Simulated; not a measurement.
Computed properties of LuBi

```
Lu Bi
1.0
     0.00000    3.10197    3.10197
     3.10197    0.00000    3.10197
     3.10197    3.10197    0.00000
Lu Bi
1 1
Direct
  0.50000 0.50000 0.50000
  0.00000 0.00000 0.00000
```

Atoms are numbered in the order listed.

Structure from Materials Project entry mp-568059 (possibly hypothetical), not relaxed further.

No spin–orbit coupling, which matters for the heavy atoms here.

Levels of theory: DFT, LDA, all-electron LAPW, scalar-relativistic; DFT, LDA, PAW with the program's default frozen-core files, scalar-relativistic.

For LAPW: a Γ-centred 9×9×9 k mesh, Fermi–Dirac smearing of 0.05 eV, basis error target 0.5 meV/atom, no spin polarisation. PAW takes a cutoff of 420 eV at this cell (files made with PBE, cores remade for this functional). The runs share mesh, smearing and spin set-up. Values come from LAPW unless marked.

```yaml
Pressure_at_this_cell: -4.00 GPa
Band_gap: "none: bands cross the Fermi level, a metal"
Density_of_states_at_the_Fermi_level_0.2_eV_bin: 0.25 states/eV per cell
Löwdin_charges_with_0.05_e_of_the_cell_spilling_out_of_the_atomic_basis_so_their_sizes_and_signs_hang_on_that_basis: Lu1 0.41, Bi2 -0.36 e
Bader_charges_from_the_PAW_run: Lu1 +1.45, Bi2 -1.45 e
Volume_per_atom: 29.85 Å³
```

Cost: of two timed runs behind this (inputs of 2 atoms), the shorter took 15 s of wall time and the longer 32 s, on one thread of Arm Neoverse V2. Launch command: `dft run input.yaml --threads 1 --pin off --max-ram 2048MiB --backend cpu --events-out ev --progress --plain --runs-dir out`. The hosts were shared, so the times are rough. The program was a development build.
